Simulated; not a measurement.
# ZnPd: reading a single point

```yaml
crystal:
  lattice:
    - [4.10168, 0.00000, 0.00000]
    - [0.00000, 4.10168, 0.00000]
    - [0.00000, 0.00000, 3.34737]
  atoms:
    - { symbol: Zn, position: [0.00000, 0.50000, 0.50000] }
    - { symbol: Zn, position: [0.50000, 0.00000, 0.50000] }
    - { symbol: Pd, position: [0.00000, 0.00000, 0.00000] }
    - { symbol: Pd, position: [0.50000, 0.50000, 0.00000] }
```

Single point with PBE, no spin polarisation. Cutoff 420 eV, PAW datasets, 8×8×10 Γ-centred k mesh, fermi-dirac filling (width 0.1 eV).

**Question.** What happens at the Fermi level?

**Answer.** It is a metal, with about 0.76 states/eV a cell as the mean within 0.25 eV of the Fermi level.

**Question.** Are the atoms at rest?

**Answer.** The forces vanish by the symmetry of the sites.

**Question.** What is the formation energy?

**Answer.** -0.56 eV an atom against the elements' usual phases (free molecules for gases, crystals otherwise, with no correction for O₂ or N₂), so it is bound against them; other compounds may still compete. Relaxing would lower it.

**Question.** What do density and ELF say about some of the short contacts?

**Answer.** Zn–Pd at 2.65 Å: least valence density 0.28 e/Å³ and ELF 0.21 there. Zn–Zn at 2.90 Å: least valence density 0.18 e/Å³ and ELF 0.25 there. Pd–Pd at 2.90 Å: least valence density 0.25 e/Å³ and ELF 0.23 there. Both are smooth PAW fields, read partly inside the augmentation spheres.

**Question.** What does the stress say?

**Answer.** The pressure is 3.7 GPa (compression positive), so with the atoms held at these fractions the cell would first expand.

**Question.** Give the Bader charges.

**Answer.** Bader charges in e: Zn +0.44, Pd -0.44. In the mean Zn gives up most and Pd takes most.

Origin: a database entry at a rescaled volume.

Run time: the run behind this (4 atoms in its input) took 28 s of wall time on one thread (processor not recorded). The program was a development build.
